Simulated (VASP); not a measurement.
# Si3NiP4 (I-42m) in VASP: single point with PBE

Aim: the single point of Si3NiP4 with PBE.

All numbers are computed with VASP 6.6.1; they aren't measurements. Logs are shortened: lines on timing, memory, paths and dates and some standing lists are left out, and cuts for length are marked.

## Step 1: The crystal as given

The structure is tetragonal, space group I-42m (No. 121). The conventional cell has a = 5.168 Å, b = 5.168 Å, c = 10.348 Å, α = 90.00°, β = 90.00°, γ = 90.00°. Si (site symmetry -4) is surrounded by 4 P at 2.28 Å. Si (site symmetry -42m) is surrounded by 4 P at 2.25 Å. Ni (site symmetry -42m) has 4 P at 2.15 Å as nearest neighbours. P (site symmetry m) is surrounded by 1 Ni at 2.15 Å and 3 Si at 2.25 to 2.28 Å.

The cell comes from a database or a generator and needn't be the stable form of this composition.

## Step 2: Single point, PBE

File INCAR:

```
SYSTEM = Si3NiP4
ALGO = Fast
EDIFF = 1E-6
ENCUT = 520
GGA = PE
ISIF = 2
ISMEAR = 0
LASPH = .TRUE.
LCHARG = .FALSE.
LREAL = .FALSE.
LWAVE = .FALSE.
NBANDS = 31
NELM = 100
PREC = Accurate
SIGMA = 0.1
```

File KPOINTS:

```
k-points
0
G
  6 6 6
  0 0 0
```

File POSCAR:

```
Si3NiP4
1.0
   -2.5841950000      2.5841950000      5.1738360000
    2.5841950000     -2.5841950000      5.1738360000
    2.5841950000      2.5841950000     -5.1738360000
Si Ni P
3 1 4
Direct
    0.2500000000      0.7500000000      0.5000000000
    0.5000000000      0.5000000000      0.0000000000
    0.7500000000      0.2500000000      0.5000000000
    0.0000000000      0.0000000000      0.0000000000
    0.6398710000      0.6398710000      0.5169960000
    0.1228750000      0.1228750000      0.4830040000
    0.8771250000      0.3601290000      0.0000000000
    0.3601290000      0.8771250000      0.0000000000
```

Potentials or basis: VASP PAW PBE potentials, release 64 (Si, Ni, P).

Started as:

```
> cat potpaw_PBE.64/Si/POTCAR potpaw_PBE.64/Ni/POTCAR potpaw_PBE.64/P/POTCAR > POTCAR
> mpirun -np 1 vasp_std > vasp.out
```

OUTCAR:

```text
SYSTEM = Si3NiP4
   EDIFF = 1E-6
   ENCUT = 520
   GGA = PE
   ISIF = 2
   ISMEAR = 0
   LASPH = .TRUE.
   LREAL = .FALSE.
   NELM = 100
   PREC = Accurate

 ion  position               nearest neighbor table
   1  0.250  0.750  0.500-   6 2.28   8 2.28   7 2.28   5 2.28
   2  0.500  0.500  0.000-   5 2.25   7 2.25   8 2.25   6 2.25
   3  0.750  0.250  0.500-   6 2.28   7 2.28   8 2.28   5 2.28
   4  0.000  0.000  0.000-   5 2.15   6 2.15   7 2.15   8 2.15
   5  0.640  0.640  0.517-   4 2.15   2 2.25   1 2.28   3 2.28
   6  0.123  0.123  0.483-   4 2.15   2 2.25   3 2.28   1 2.28
   7  0.877  0.360  0.000-   4 2.15   2 2.25   1 2.28   3 2.28
   8  0.360  0.877  0.000-   4 2.15   2 2.25   3 2.28   1 2.28

  LATTYP: Found a body centered tetragonal cell.
 ALAT       =     5.1683900000
 C/A-ratio  =     2.0021074261

  Lattice vectors:

 A1 = (  -2.5841950000,   2.5841950000,   5.1738360000)
 A2 = (   2.5841950000,  -2.5841950000,   5.1738360000)
 A3 = (   2.5841950000,   2.5841950000,  -5.1738360000)

Analysis of symmetry for initial positions (statically):
=====================================================================
 Subroutine PRICEL returns:
 Original cell was already a primitive cell.

 Routine SETGRP: Setting up the symmetry group for a
 body centered tetragonal supercell.

 Subroutine GETGRP returns: Found  8 space group operations
 (whereof  8 operations were pure point group operations)
 out of a pool of 16 trial point group operations.

The static configuration has the point symmetry D_2d.

Analysis of symmetry for dynamics (positions and initial velocities):
=====================================================================
 Subroutine PRICEL returns:
 Original cell was already a primitive cell.

 Routine SETGRP: Setting up the symmetry group for a
 body centered tetragonal supercell.

 Subroutine GETGRP returns: Found  8 space group operations
 (whereof  8 operations were pure point group operations)
 out of a pool of 16 trial point group operations.

The dynamic configuration has the point symmetry D_2d.

 Subroutine INISYM returns: Found  8 space group operations
 (whereof  8 operations are pure point group operations),
 and found     1 'primitive' translations

----------------------------------------------------------------------------------------

                                     Primitive cell

  volume of cell :     138.2048

  direct lattice vectors                    reciprocal lattice vectors
    -2.584195000  2.584195000  5.173836000     0.000000000  0.193483851  0.096640095
     2.584195000 -2.584195000  5.173836000     0.193483851  0.000000000  0.096640095
     2.584195000  2.584195000 -5.173836000     0.193483851  0.193483851  0.000000000

  length of vectors
     6.334406567  6.334406567  6.334406567     0.216276001  0.216276001  0.273627486

  position of ions in fractional coordinates (direct lattice)
     0.250000000  0.750000000  0.500000000
     0.500000000  0.500000000  0.000000000
     0.750000000  0.250000000  0.500000000
     0.000000000  0.000000000  0.000000000
     0.639871000  0.639871000  0.516996000
     0.122875000  0.122875000  0.483004000
     0.877125000  0.360129000  0.000000000
     0.360129000  0.877125000  0.000000000

  ion indices of the primitive-cell ions
   primitive index   ion index
                 1           1
                 2           2
                 3           3
                 4           4
                 5           5
                 6           6
                 7           7
                 8           8

----------------------------------------------------------------------------------------

 KPOINTS: k-points

Automatic generation of k-mesh.
 Grid dimensions read from file:
 generate k-points for:    6    6    6

 Generating k-lattice:

  Cartesian coordinates                     Fractional coordinates (reciprocal lattice)
     0.000000000  0.032247308  0.016106682     0.166666667  0.000000000  0.000000000
     0.032247308  0.000000000  0.016106682     0.000000000  0.166666667  0.000000000
     0.032247308  0.032247308  0.000000000     0.000000000  0.000000000  0.166666667

  Length of vectors
     0.036046000  0.036046000  0.045604581

  Shift w.r.t. Gamma in fractional coordinates (k-lattice)
     0.000000000  0.000000000  0.000000000

 Subroutine IBZKPT returns following result:
 ===========================================

 Found     30 irreducible k-points:

 Following reciprocal coordinates:
            Coordinates               Weight
  0.000000  0.000000  0.000000      1.000000
  0.166667 -0.000000  0.000000      8.000000
  0.333333  0.000000 -0.000000      8.000000
  0.500000  0.000000 -0.000000      4.000000
  0.166667  0.166667 -0.000000      8.000000
  0.333333  0.166667  0.000000     16.000000
[... 16 lines left out ...]
 -0.333333 -0.333333  0.166667      8.000000
 -0.166667 -0.333333  0.166667      8.000000
 [... further k-points ...]
   k-points           NKPTS =     30   k-points in BZ     NKDIM =     30   number of bands    NBANDS=     31
   number of dos      NEDOS =    301   number of ions     NIONS =      8
   total plane-waves  NPLWV = 110592
   dimension x,y,z NGX =    48 NGY =   48 NGZ =   48
   dimension x,y,z NGXF=    96 NGYF=   96 NGZF=   96
   ions per type =               3   1   4
   NGX,Y,Z   is equivalent  to a cutoff of  12.60, 12.60, 12.60 a.u.
   NGXF,Y,Z  is equivalent  to a cutoff of  25.20, 25.20, 25.20 a.u.
 SYSTEM =  Si3NiP4
   PREC   = accura    normal or accurate (medium, high low for compatibility)
   ISTART =      0    job   : 0-new  1-cont  2-samecut
   ICHARG =      2    charge: 1-file 2-atom 10-const
   ISPIN  =      1    spin polarized calculation?
   LNONCOLLINEAR =      F non collinear calculations
   LSORBIT =      F    spin-orbit coupling
   LASPH  =      T    aspherical Exc in radial PAW
   ENCUT  =  520.0 eV  38.22 Ry    6.18 a.u.  11.78 11.78 11.78*2*pi/ulx,y,z
   NELM   =    100;   NELMIN=  2; NELMDL= -5     # of ELM steps
   EDIFF  = 0.1E-05   stopping-criterion for ELM
   LREAL  =      F    real-space projection
   EDIFFG = 0.1E-04   stopping-criterion for IOM
   NSW    =      0    number of steps for IOM
   IBRION =     -1    ionic relax: 0-MD 1-quasi-New 2-CG
   NFREE  =      0    steps in history (QN), initial steepest desc. (CG)
   ISIF   =      2    stress and relaxation
   ISYM   =      2    0-nonsym 1-usesym 2-fastsym
   POTIM  = 0.5000    time-step for ionic-motion
   TEBEG  =    0.0;   TEEND  =   0.0 temperature during run
   PSTRESS=    0.0 pullay stress
   NELECT =      42.0000    total number of electrons
   NUPDOWN=      -1.0000    fix difference up-down
   EMIN   =  10.00;   EMAX   =-10.00  energy-range for DOS
   EFERMI =   0.00;   METHOD = LEGACY
   ISMEAR =     0;   SIGMA  =   0.10  broadening in eV -4-tet -1-fermi 0-gaus
   EFERMI_NEDOS =   21; number of points for ismear=-14 and -15
   IALGO  =     68    algorithm
   IMIX   =      4    mixing-type and parameters
     AMIX     =   0.40;   BMIX     =  1.00
     AMIX_MAG =   1.60;   BMIX_MAG =  1.00
  volume/ion in A,a.u.               =      17.28       116.58
  Fermi-wavevector in a.u.,A,eV,Ry     =   1.100652  2.079931 16.482584  1.211436
  Thomas-Fermi vector in A             =   2.237067
   LORBIT       =      0    0 simple, 1 ext, 2 COOP (PROOUT), +10 PAW based schemes
   GGA     = PE    functional components
   LHFCALC =     F    Hartree Fock is set to
   AEXX    =    0.0000 exact exchange contribution
   IVDW    =     0    specifies the selected vdW correction
   LEPSILON=     F    determine dielectric tensor
   LRPA    =     F    only Hartree local field effects (RPA)
 non-spin polarized calculation
 RMM-DIIS sequential band-by-band and
 Gauss-broadening in eV      SIGMA  =   0.10
  energy-cutoff  :      520.00
  volume of cell :      138.20
 maximum number of plane-waves:      3768
   NGX = 23   NGY = 23   NGZ = 23

 number of electron      42.0000005 magnetization

 Free energy of the ion-electron system (eV)
  ---------------------------------------------------
  ext. energy  EPLUGINS =         0.00000000
  ---------------------------------------------------
  free energy    TOTEN  =       -45.31657857 eV

  energy without entropy =      -45.31646228  energy(sigma->0) =      -45.31652042

 E-fermi :   7.5466     XC(G=0): -10.1673

 val. band max:        7.3919321686   @ k =   0.0000   0.0000   0.0000
 cond. band min:       7.7094836405   @ k =  -0.3333  -0.3333   0.3333
 fundamental gap:      0.3175514719
 Fermi energy:         7.5466008033

 k-point     1 :       0.0000    0.0000    0.0000
  band No.  band energies     occupation
      1      -7.1160      2.00000
      2      -3.8116      2.00000
      3      -3.7313      2.00000
      4      -3.7313      2.00000
      5      -1.9209      2.00000
      6      -1.6764      2.00000
[... 23 lines left out ...]
     30      10.9222      0.00000
     31      11.5910      0.00000

 k-point     2 :       0.1667   -0.0000    0.0000
  band No.  band energies     occupation
      1      -6.9644      2.00000
      2      -4.0869      2.00000
      3      -3.9675      2.00000
      4      -3.8486      2.00000
      5      -1.6635      2.00000
      6      -1.3969      2.00000
[... 23 lines left out ...]
     30      11.0430      0.00000
     31      11.7669      0.00000

 k-point     3 :       0.3333    0.0000   -0.0000
  band No.  band energies     occupation
      1      -6.5251      2.00000
      2      -4.8948      2.00000
      3      -4.2303      2.00000
      4      -3.9943      2.00000
      5      -1.3483      2.00000
      6      -0.6420      2.00000
[... 23 lines left out ...]
     30      11.6076      0.00000
     31      11.9897      0.00000

 k-point     4 :       0.5000    0.0000   -0.0000
  band No.  band energies     occupation
      1      -5.9913      2.00000
      2      -5.5936      2.00000
      3      -4.3336      2.00000
      4      -4.0575      2.00000
      5      -1.2353      2.00000
      6      -0.0861      2.00000
[... 23 lines left out ...]
     30      11.7922      0.00000
     31      11.8533      0.00000

 k-point     5 :       0.1667    0.1667   -0.0000
  band No.  band energies     occupation
      1      -6.7568      2.00000
      2      -4.3361      2.00000
      3      -4.2680      2.00000
      4      -3.9746      2.00000
      5      -1.3064      2.00000
      6      -1.2823      2.00000
[... 23 lines left out ...]
     30      11.8091      0.00000
     31      12.5672      0.00000
[... 542 lines left out ...]
     30      11.4523      0.00000
     31      12.0801      0.00000

 k-point    22 :      -0.1667    0.5000    0.1667
  band No.  band energies     occupation
      1      -6.1964      2.00000
      2      -5.2132      2.00000
      3      -4.7535      2.00000
      4      -3.8355      2.00000
      5      -1.2278      2.00000
      6      -0.1441      2.00000
[... 23 lines left out ...]
     30      11.5611      0.00000
     31      11.9251      0.00000

 k-point    23 :      -0.3333   -0.3333    0.1667
  band No.  band energies     occupation
      1      -6.4102      2.00000
      2      -5.0890      2.00000
      3      -4.3450      2.00000
      4      -4.0609      2.00000
      5      -1.2334      2.00000
      6      -0.5759      2.00000
[... 23 lines left out ...]
     30      11.2778      0.00000
     31      12.7760      0.00000

 k-point    24 :      -0.1667   -0.3333    0.1667
  band No.  band energies     occupation
      1      -6.7253      2.00000
      2      -4.7400      2.00000
      3      -4.1845      2.00000
      4      -3.8076      2.00000
      5      -1.5157      2.00000
      6      -0.8817      2.00000
[... 23 lines left out ...]
     30      11.2855      0.00000
     31      12.1684      0.00000

 [... further k-points ...]

------------------------ aborting loop because EDIFF is reached ----------------------------------------

  FORCE on cell =-STRESS in cart. coord.  units (eV):
  Direction    XX          YY          ZZ          XY          YZ          ZX
  --------------------------------------------------------------------------------------
  -------------------------------------------------------------------------------------
  Total        2.1819601      2.1819601      2.2980366      0.0000000     -0.0000000      0.0000000
  in kB       25.2949699     25.2949699     26.6406186      0.0000000     -0.0000000      0.0000000
  external PRESSURE =      25.7435195 kB  Pullay stress =       0.0000000 kB

 VOLUME and BASIS-vectors are now :
 -----------------------------------------------------------------------------
  energy-cutoff  :      520.00
  volume of cell :      138.20
      direct lattice vectors                 reciprocal lattice vectors
    -2.584195000  2.584195000  5.173836000     0.000000000  0.193483851  0.096640095
     2.584195000 -2.584195000  5.173836000     0.193483851  0.000000000  0.096640095
     2.584195000  2.584195000 -5.173836000     0.193483851  0.193483851  0.000000000

 POSITION                                       TOTAL-FORCE (eV/Angst)
 -----------------------------------------------------------------------------------
      2.58420     -0.00000      2.58692        -0.000000      0.000000     -0.000000
      0.00000      0.00000      5.17384         0.000000      0.000000     -0.000000
     -0.00000      2.58420      2.58692         0.000000      0.000000     -0.000000
      0.00000      0.00000      0.00000         0.000000      0.000000     -0.000000
      1.33602      1.33602      3.94632        -0.029966     -0.029966     -0.025684
      1.24818      1.24818     -1.22751         0.029966      0.029966     -0.025684
     -1.33602      1.33602      6.40135         0.029966     -0.029966      0.025684
      1.33602     -1.33602      6.40135        -0.029966      0.029966      0.025684
 -----------------------------------------------------------------------------------
    total drift:                               -0.000008     -0.000008     -0.000006

  FREE ENERGIE OF THE ION-ELECTRON SYSTEM (eV)
  ---------------------------------------------------
  free  energy   TOTEN  =       -45.3165785683 eV

  energy  without entropy=      -45.3164622793  energy(sigma->0) =      -45.31652042
```

Wall time 3.5 min (1 thread of Intel Xeon Platinum 8488C (Sapphire Rapids), shared host); peak memory 0.37 GiB.

What came out:

```yaml
Free_energy: -45.3166 eV
Pressure: 2.6 GPa
Largest_force: 0.050 eV/Å
Band_gap_on_the_k_mesh: 0.32 eV, indirect (least direct gap 0.52 eV)
```

Forces on the atoms (eV/Å):
```
Si   0.000  0.000  0.000
Si   0.000  0.000  0.000
Si   0.000  0.000  0.000
Ni   0.000  0.000  0.000
P   -0.030 -0.030 -0.026
P    0.030  0.030 -0.026
P    0.030 -0.030  0.026
P   -0.030  0.030  0.026
```

Levels at points of the mesh, in eV from the valence-band top:
```csv
k point,band 19,band 20,band 21,band 22,band 23,band 24
"(0.00, 0.00, 0.00)",-0.41,0.00,0.00,0.52,0.73,2.16
"(0.50, 0.00, 0.00)",-1.46,-1.26,-0.71,1.76,1.97,2.09
"(0.50, 0.50, 0.00)",-0.74,-0.39,-0.31,0.72,1.37,1.58
"(0.50, 0.50, 0.50)",-1.02,-1.02,-0.94,0.32,0.42,0.42
```

A k mesh can miss the band edges. As with any semilocal functional, this PBE gap is likely too small.
